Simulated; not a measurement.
## Mo2C: projected density of states with r2SCAN

Crystal: Mo2C.

```
Mo C
1.0
     3.05605    0.00000    0.00000
    -1.52802    2.64662    0.00000
     0.00000    0.00000    4.63896
Mo C
2 1
Direct
  0.66667 0.33333 0.75023
  0.33333 0.66667 0.24977
  0.00000 0.00000 0.50000
```

The cell comes from a database or a generator and needn't be the stable form of this composition.

```
Program             : unnamed code
Task                : projected density of states
Functional          : r2SCAN
Potentials or basis : built-in PAW
Cutoff              : 500 eV (not typed: the program's choice for these potentials)
k mesh              : 10 × 10 × 6
Occupations         : fermi-dirac, width 0.05 eV
Spin                : no spin polarisation
```

```json
{
  "Pressure": "-0.3 GPa",
  "Largest force": "0.052 eV/Å",
  "Band gap on the k mesh": "none (metal or under the smearing width)",
  "Density of states at the Fermi level": "1.36 states/eV per cell"
}
```

Forces on the atoms (eV/Å):
```
Mo   0.000  0.000  0.052
Mo   0.000  0.000 -0.052
C    0.000  0.000  0.000
```

Stress tensor (GPa, compression positive):
```
-0.83  0.00  0.00
 0.00 -0.83  0.00
 0.00  0.00  0.82
```

Levels at points of the mesh, in eV from the Fermi level:
```
             k point  band 12  band 13  band 14  band 15  band 16  band 17  band 18  band 19  band 20  band 21
  (0.00, 0.00, 0.00)    -5.30    -2.78    -1.28    -1.26    -1.26    -1.11    -1.11     0.61     0.61     2.11
 (0.00, 0.00, -0.50)    -5.61    -2.75    -2.20    -2.11    -2.11     0.73     0.73     1.42     1.42     3.85
 (0.00, -0.50, 0.00)    -5.35    -4.98    -2.89    -1.38     1.24     2.03     2.63     2.69     3.02     3.30
(0.00, -0.50, -0.50)    -5.08    -3.71    -2.02    -1.65    -0.45     0.71     1.63     2.15     2.75     2.76
```

States per cell in windows of 0.5 eV (zero at the Fermi level; states under -8 eV left out):
| from (eV) | total | Mo 4d | C 2p | Mo 5s | C 2s | Mo 4p | Mo 4s |
| --- | --- | --- | --- | --- | --- | --- | --- |
| -8.0 | 0.05 | 0.01 | 0.02 | 0.01 | 0.00 | 0.00 | 0.00 |
| -7.5 | 0.88 | 0.38 | 0.37 | 0.10 | 0.00 | 0.01 | 0.02 |
| -7.0 | 1.05 | 0.45 | 0.46 | 0.10 | 0.00 | 0.02 | 0.02 |
| -6.5 | 0.64 | 0.30 | 0.28 | 0.04 | 0.00 | 0.01 | 0.01 |
| -6.0 | 1.59 | 0.78 | 0.74 | 0.04 | 0.00 | 0.03 | 0.00 |
| -5.5 | 1.78 | 0.88 | 0.86 | 0.01 | 0.00 | 0.03 | 0.00 |
| -5.0 | 0.12 | 0.11 | 0.01 | 0.00 | 0.00 | 0.00 | 0.00 |
| -4.5 | 0.35 | 0.33 | 0.01 | 0.00 | 0.00 | 0.00 | 0.00 |
| -4.0 | 0.64 | 0.60 | 0.02 | 0.01 | 0.00 | 0.00 | 0.00 |
| -3.5 | 1.26 | 1.08 | 0.04 | 0.10 | 0.01 | 0.01 | 0.00 |
| -3.0 | 1.40 | 1.10 | 0.08 | 0.14 | 0.03 | 0.02 | 0.00 |
| -2.5 | 1.22 | 0.97 | 0.08 | 0.11 | 0.01 | 0.02 | 0.00 |
| -2.0 | 1.04 | 0.81 | 0.05 | 0.11 | 0.04 | 0.01 | 0.00 |
| -1.5 | 0.67 | 0.59 | 0.03 | 0.03 | 0.01 | 0.00 | 0.00 |
| -1.0 | 0.61 | 0.56 | 0.03 | 0.00 | 0.00 | 0.00 | 0.00 |
| -0.5 | 0.63 | 0.59 | 0.03 | 0.00 | 0.00 | 0.00 | 0.00 |
| 0.0 | 0.90 | 0.81 | 0.06 | 0.01 | 0.00 | 0.00 | 0.00 |
| 0.5 | 1.21 | 1.08 | 0.09 | 0.02 | 0.01 | 0.00 | 0.00 |
| 1.0 | 1.48 | 1.33 | 0.10 | 0.02 | 0.01 | 0.00 | 0.00 |
| 1.5 | 1.70 | 1.53 | 0.11 | 0.03 | 0.01 | 0.00 | 0.00 |
| 2.0 | 1.25 | 1.05 | 0.12 | 0.05 | 0.01 | 0.00 | 0.00 |
| 2.5 | 1.05 | 0.78 | 0.17 | 0.05 | 0.01 | 0.00 | 0.00 |
| 3.0 | 0.58 | 0.38 | 0.13 | 0.03 | 0.01 | 0.00 | 0.00 |
| 3.5 | 0.56 | 0.33 | 0.14 | 0.01 | 0.05 | 0.00 | 0.00 |
| 4.0 | 0.81 | 0.43 | 0.25 | 0.02 | 0.06 | 0.00 | 0.00 |
| 4.5 | 0.73 | 0.38 | 0.25 | 0.02 | 0.04 | 0.00 | 0.00 |
| 5.0 | 0.60 | 0.31 | 0.22 | 0.02 | 0.03 | 0.00 | 0.00 |
| 5.5 | 0.76 | 0.39 | 0.22 | 0.02 | 0.08 | 0.00 | 0.00 |
| 6.0 | 0.51 | 0.25 | 0.16 | 0.03 | 0.05 | 0.00 | 0.00 |
| 6.5 | 0.53 | 0.23 | 0.15 | 0.05 | 0.06 | 0.00 | 0.00 |
| 7.0 | 0.35 | 0.12 | 0.08 | 0.08 | 0.04 | 0.00 | 0.00 |
| 7.5 | 0.37 | 0.07 | 0.03 | 0.15 | 0.04 | 0.00 | 0.01 |

Run time: 9.4 s on 2 threads of Arm Neoverse V1, on a shared host, peak memory 0.44 GiB.

Caveat: the PAW data sets come from PBE, with cores solved anew for the run's functional, which leaves a small shift of forces and pressure; the density of states is complete only up to the lowest level of the last band computed.
